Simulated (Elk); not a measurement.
# Magneto-optics of CoPd (R-3m)

```
CELL_PARAMETERS angstrom
1.34593 0.77707 4.29392
-1.34593 0.77707 4.29392
0.00000 -1.55415 4.29392
ATOMIC_POSITIONS crystal
Co 0.00000 0.00000 0.00000
Pd 0.50000 0.50000 0.50000
```

Geometry: a structure from the Materials Project; nothing is relaxed.

Settings: LDA, 12×12×12 k mesh, Fermi–Dirac smearing of 0.1 eV. Elk is version 11.2.3 with local patches, all-electron APW+lo. Site moments are integrated in spheres about the atoms. Seed fields start moments on Co1↑, Pd2↑.

Spin–orbit coupling is on, with moments along z. The ground state is converged again, to looser thresholds, on a 19×19×19 mesh, where the moments are read and the optical conductivity of independent particles is summed with a Lorentzian width of 0.4 eV and a Drude term of the same width. θ + iε = −σxy/(σxx √(1 + 4πiσxx/ω)) for light along z, polarised along x, and the spin magnetisation along +z, which has the majority spins' angular momentum along −z.

Site moments (μB): Co1 1.90, Pd2 0.29. Cell moment 2.13 μB. Orbital moments in the spheres (μB, signed like the spin moments): Co1 +0.111, Pd2 +0.022.

Where is the Kerr rotation largest under 7 eV, and what does the spectrum look like?

-0.23° at 4.4 eV.
```csv
ħω (eV),rotation θ (°),ellipticity ε (°),Re σxx (10¹⁵ s⁻¹),ω Im σxy (10³⁰ s⁻²)
0.40,-0.001,+0.034,10.99,0.000
0.60,-0.005,+0.064,8.86,+0.019
0.80,-0.033,+0.094,7.75,+0.079
1.00,-0.073,+0.101,7.07,+0.159
1.20,-0.099,+0.088,6.50,+0.207
1.40,-0.111,+0.081,6.00,+0.225
1.60,-0.128,+0.080,5.59,+0.251
1.80,-0.152,+0.073,5.25,+0.286
2.00,-0.174,+0.052,4.96,+0.311
2.20,-0.184,+0.025,4.68,+0.307
2.39,-0.182,+0.001,4.44,+0.286
2.59,-0.176,-0.017,4.24,+0.261
2.79,-0.166,-0.031,4.09,+0.237
2.99,-0.152,-0.039,4.00,+0.213
3.19,-0.139,-0.035,3.93,+0.195
3.39,-0.137,-0.020,3.84,+0.196
3.59,-0.151,-0.009,3.73,+0.218
3.79,-0.174,-0.008,3.58,+0.248
3.99,-0.200,-0.020,3.43,+0.272
4.19,-0.224,-0.048,3.27,+0.283
4.39,-0.232,-0.090,3.13,+0.266
4.59,-0.220,-0.128,3.02,+0.231
4.79,-0.200,-0.157,2.96,+0.198
4.99,-0.176,-0.175,2.96,+0.171
5.19,-0.158,-0.191,2.96,+0.152
5.39,-0.133,-0.211,2.93,+0.118
5.59,-0.094,-0.226,2.88,+0.068
5.79,-0.044,-0.221,2.85,+0.011
5.99,-0.002,-0.188,2.79,-0.037
6.19,+0.012,-0.141,2.67,-0.046
6.39,0.000,-0.103,2.56,-0.021
6.59,-0.024,-0.084,2.51,+0.011
6.78,-0.045,-0.080,2.44,+0.034
6.98,-0.060,-0.086,2.36,+0.048
```

Elk makes no search for lower states. An unnamed-code run of the same cell ends with similar spin moments, but no second code checked the orbital moments or the optical spectrum, which moves with the basis, the empty states and the mesh. These are results for the start and cell typed. The real compound can order otherwise, in a larger cell, or not at all, since semilocal functionals at zero temperature often overstate magnetism.

The Elk run behind this (2 atoms in its input) needed 23 min of wall time on 2 threads of Arm Neoverse N1. Launch command: `OMP_NUM_THREADS=2 elk`. The host was shared with other jobs.
